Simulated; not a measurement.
Mn on a Ga site in GaN

Computed with DFT PBEsol, scalar-relativistic, plane waves, PAW. Settings: 420 eV cutoff, 2×2×2 k-mesh, shifted by half a step, Gaussian smearing of 0.01 eV, collinear spin.

Host crystal, relaxed:

```
Ga N
1.0
     3.18281    0.00000    0.00000
    -1.59141    2.75640    0.00000
     0.00000    0.00000    5.18521
Ga N
2 2
Direct
  0.66667 0.33333 0.49918
  0.33333 0.66667 0.99918
  0.66667 0.33333 0.87582
  0.33333 0.66667 0.37582
```

Supercell of 36 atoms, rows in host cell vectors: -1 1 -1; 2 1 -1; -1 -2 -1. Atoms relax at the host's cell from a start displaced at random by 0.06 Å near the defect, so other minima may exist. The cell is small, so energies carry finite-size errors of tenths of an eV. The host's Kohn–Sham gap is 1.88 eV. Atoms are taken from and returned to the elements' standard states. Charged cells are corrected for image charges with the computed static dielectric tensor (mean 10.5) and aligned with the host's potential at far atoms (alignment terms reach 0.11 eV). No band-filling term is added, and the Fermi level counts from the host's valence band top.

Defect: Mn on a Ga site at (0.667, 0.333, 0.499) of the host cell.

Q: What is the formation energy of the neutral defect?

A: 2.06 eV.

Q: Does the neutral defect carry a moment, and how do its surroundings relax?

A: It changes the cell's moment by 4.00 μB. The nearest neighbours before are 4 N at 1.95 Å; after relaxation the atoms near the site are 1 N at 1.94 Å, 2 N at 1.95 Å, 1 N at 1.98 Å; the largest move is 0.04 Å.

Q: Charges 0, -1 were computed. Which is stable where in the gap?

A: Among the charges computed the stable one is 0 at the valence band top, changing to -1 at 1.60 eV. In charge 0 the cell has partly filled bands: a level of the defect may be part filled, the carrier may sit in the host's bands, or levels may cross between the k points, so transitions that involve it are doubtful. Levels between neighbouring charges: (0/-1) 1.60 eV.

Cost: 3 runs of about 61 core-minutes in all, on AMD EPYC (Zen 3) (shared hosts).